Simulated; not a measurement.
**Tuning gaps by epitaxial strain**

Plane-wave DFT, PBEsol, scalar-relativistic PAW potentials, cutoff 420 eV, no spin-orbit coupling; no spin polarisation. Equal strain along a and b of the conventional cell, c and the atoms relaxed; gaps sought over the whole zone.

| crystal | strain: gap (eV) |
| --- | --- |
| SrC₂ (I4/mmm) | -6.0 %: 0.877; -4.0 %: 1.075; -2.0 %: 1.254; +0.0 %: 1.415; +2.0 %: 1.562; +4.0 %: 1.695; +6.0 %: 1.816 |
| BP (F-43m) | -4.5 %: 0.493; -3.0 %: 0.706; -1.5 %: 0.913; +0.0 %: 1.113; +1.5 %: 0.817; +3.0 %: 0.536; +4.5 %: 0.267 |
| ZnSe (F-43m) | -6.0 %: 1.184; -4.0 %: 1.224; -2.0 %: 1.241; +0.0 %: 1.239; +2.0 %: 1.074; +4.0 %: 0.923; +6.0 %: 0.784 |
| BaTiO₃ (Pm-3m) | -3.0 %: 1.763; -2.0 %: 1.783; -1.0 %: 1.802; +0.0 %: 1.816; +1.0 %: 1.754; +2.0 %: 1.692; +3.0 %: 1.632 |
| ZnO (P6_3mc) | -6.0 %: 0.588; -4.0 %: 0.633; -2.0 %: 0.672; +0.0 %: 0.704; +2.0 %: 0.723; +4.0 %: 0.731; +6.0 %: 0.748 |

Question: What are the slopes on either side of zero strain, and why can they differ?

Answer: SrC₂ (I4/mmm) +81 and +74; BP (F-43m) +133 and -197; ZnSe (F-43m) -1 and -83; BaTiO₃ (Pm-3m) +14 and -62; ZnO (P6_3mc) +16 and +10 meV per % (over the first step on the compressive side, then on the tensile side; a positive slope means the gap grows as the plane is stretched). The slope drops from the first side to the second in BP (F-43m), ZnSe (F-43m), BaTiO₃ (Pm-3m). The gap is the smallest distance between any valence top and conduction valley, so its slope drops where another pair takes over. In BP (F-43m), ZnSe (F-43m), BaTiO₃ (Pm-3m) the shear part of the strain lowers the cubic symmetry and splits a degenerate band edge or a set of equal valleys, and whichever member moves into the gap sets it on each side of zero. Relaxations kept the strained cell's symmetry, so distortions at large strain weren't sought, and coherent films seldom hold more than 2 to 3 %. Splitting by shear is how strain cuts scattering and transport mass in Si and Ge channels; masses under strain weren't computed. The slope of one pair of band edges is as a rule more reliable than the Kohn–Sham gap, while the strain at which pairs cross shifts with the functional.

Spin-orbit coupling, left out, matters for the members with heavy elements.

Cost: about 19 core-minutes for the runs cited, on Arm Neoverse V2, Intel Xeon 6975P-C (Granite Rapids), Arm Neoverse V1 (shared hosts).